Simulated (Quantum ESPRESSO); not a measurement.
MgBr2:

```
CELL_PARAMETERS angstrom
3.81000 0.00000 0.00000
-1.90500 3.29956 0.00000
0.00000 0.00000 6.26000
ATOMIC_POSITIONS crystal
Br 0.66667 0.33333 0.75000
Br 0.33333 0.66667 0.25000
Mg 0.00000 0.00000 0.00000
```

Base run:

* Program: Quantum ESPRESSO 7.5
* Functional: LDA
* Potentials or basis: GBRV 1.5 LDA
* Cutoff: 612 eV
* Density cutoff: 4898 eV
* k mesh: 8 × 8 × 5
* Occupations: fermi-dirac, width 0.05 eV
* Spin: no spin polarisation

Its results: band gap on the k mesh 3.93 eV, direct; pressure -2.7 GPa; largest force 0.489 eV/Å.

The run is repeated on the same cell with these changes: functional from LDA to PBEsol; potentials or basis from GBRV 1.5 LDA to GBRV 1.5 PBEsol. What comes out?

Band gap on the k mesh 4.12 eV, direct; pressure -1.0 GPa; largest force 0.401 eV/Å.

Caveats: the cell's inner coordinates are idealised or old, which leaves forces on the atoms; some levels on the path didn't converge (some runs); this functional lacks dispersion, which binds the layers, so the pressure and a relaxed spacing across them are unreliable (some runs).

Not every run made on this cell is shown here.

Wall times with 3 atoms in the input: LDA band structure, 66 s; PBEsol band structure, 1.9 min. They ran on 2 MPI ranks of AMD EPYC 7R43 (Zen 3). The times give a sense of scale, and aren't a controlled comparison. The hosts were shared, so the times are rough.
